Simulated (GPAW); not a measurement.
## Ga in GPAW: the effect of functional

Slab: Ga, a slab with vacuum.

```
Ga
1.0
     2.98511    0.00000    0.00000
     0.34371    2.96525    0.00000
     0.00000    0.00000   24.92778
Ga
6
Direct
  0.50000 0.50000 0.30087
  0.00000 0.00000 0.38052
  0.50000 0.50000 0.46017
  0.00000 0.00000 0.53983
  0.50000 0.50000 0.61948
  0.00000 0.00000 0.69913
```

The slab is cut from a database's or a generator's crystal, which needn't be the stable form of the element.

| Property | Result |
| --- | --- |
| Program | GPAW 26.7.0 |
| Cutoff | 450 eV |
| Basis | pw |
| k mesh | 9 × 9 × 1 |
| Occupations | fermi-dirac, width 0.05 eV |
| Spin | no spin polarisation |
| Task of each run | relaxation of the atoms |

The series moves functional from these settings.

```tsv
functional	work function top (eV)	work function bottom (eV)	dipole z (e·Å)
LDA	4.498	4.475	-0.00211
PBE	4.026	4.184	0.0067
PBEsol	4.258	4.292	0.00059
RPBE	3.846	4.065	0.00964
r2SCAN	?	?	?
```

Question: What does the run at r2SCAN give?

Answer: Work function top (eV) 4.345; work function bottom (eV) 4.386; dipole z (e·Å) 0.00088.

Caveat: the real-space grid changes only in steps as the cell moves.

Cost: the GPAW run behind this (6 atoms in its input) took 78 min on one thread of Arm Neoverse V1. The host was shared with other jobs.
